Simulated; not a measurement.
Runs of the program on In. Symmetry: Im-3m, No. 229, cubic system. Conventional cell: a = 3.765 Å, b = 3.765 Å, c = 3.765 Å, α = 90.00°, β = 90.00°, γ = 90.00°. In (site symmetry m-3m) has 8 In at 3.26 Å as nearest neighbours. This isn't the form of In at room conditions, which is tetragonal.

```csv
task,level,potentials or basis,cell,cutoff (eV),basis error allowed,pressure (GPa)
relaxation of cell and atoms,PBEsol,"all-electron LAPW, scalar-relativistic",relaxed to 30 GPa,-,0.001 eV/atom,30.0
relaxation of cell and atoms,PBEsol,"all-electron LAPW, scalar-relativistic",relaxed to 5 GPa,-,0.001 eV/atom,5.0
band structure,PBEsol,all-electron PAW datasets made for the crystal,as given,240,-,-1.3
band structure,PBEsol,"all-electron LAPW, non-relativistic",as given,177,0.001 eV/atom,-1.0
band structure,PBEsol,"all-electron LAPW, inner shells corrected to Dirac's equation",as given,178,0.001 eV/atom,-1.3
relaxation of cell and atoms,PBEsol,"all-electron LAPW, scalar-relativistic",relaxed to 10 GPa,-,0.001 eV/atom,10.0
single point,PBEsol,"all-electron LAPW, scalar-relativistic",strain_z_fixed_volume = 0,178,0.001 eV/atom,-1.3
band structure,LDA,"all-electron LAPW, scalar-relativistic",as given,178,0.001 eV/atom,(a)
band structure,PBEsol,"all-electron LAPW, scalar-relativistic",as given,178,0.001 eV/atom,-1.3
relaxation of cell and atoms,PBEsol,"all-electron LAPW, scalar-relativistic",relaxed to 20 GPa,-,0.001 eV/atom,20.0
relaxation of cell and atoms,PBEsol,"all-electron LAPW, scalar-relativistic",relaxed,-,0.001 eV/atom,0.0
band structure,r2SCAN,"all-electron LAPW, scalar-relativistic",as given,178,0.001 eV/atom,-0.2
```

Alike in all rows: no spin polarisation; k mesh 10 × 10 × 10; smearing fermi-dirac 0.05 eV.

**Question.** Estimate the missing entries.

**Answer.** (a) -2.8.

Caveats: relativity is left out, which matters for the heavier elements (some runs).

The runs don't all hold the same shells in valence.

Wall time of the runs: PBEsol single point, 2.5 s; PBEsol band structure (4 runs), 3.6 to 4.5 s each; LDA band structure, 4.7 s; r2SCAN band structure, 6.6 s; PBEsol cell relaxation (5 runs), 7.3 to 11 s each. They ran on one thread of Arm Neoverse V1 or Arm Neoverse V2. Launch command: `dft run input.yaml --threads 1 --pin off --max-ram 3072MiB --backend cpu --events-out ev --progress --plain --runs-dir out`. Each time covers all that its run computed. The hosts were shared, so the times are rough. The program was a development build.
